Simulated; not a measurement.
Input and command of a plane-wave DFT calculation:

```yaml
crystal:
  lattice:
    - [2.7523066049, 0.0, 0.0]
    - [0.0, 2.7523066049, 0.0]
    - [0.0, 0.0, 2.7523066049]
  atoms:
    - { symbol: Ti, position: [0.5, 0.5, 0.5] }
    - { symbol: Fe, position: [0.0, 0.0, 0.0] }
basis:
  ecutwfc: 420
kpoints:
  mp_grid: { grid: [16, 16, 16] }
hamiltonian:
  xc: pbesol
scf:
  occupations: { method: gaussian, width: 0.1 }
output:
  forces: true
  stress: true
  eigenvalues: true
relax:
  adjacent_minimum: "off"
  f_tol: 0.008
  max_steps: 50
  cell: { stress_tol: 0.08, p_target: 50.0 }
```

```bash
dft run input.yaml --threads 1 --pin off --max-ram 2560MiB --backend cpu --events-out ev --progress --plain --runs-dir out
```

Processor: Arm Neoverse V1, 1 thread, on a host shared with other jobs.

**Question.** Estimate time, memory and problem size.

**Answer.** About 16 s on 1 thread of Arm Neoverse V1, on a shared host, peak memory 0.36 GiB. It solves 18 bands at 165 k points (the mesh reduced by symmetry) with about 437 plane waves (on the last cell), in 26 SCF iterations over 4 ionic steps.
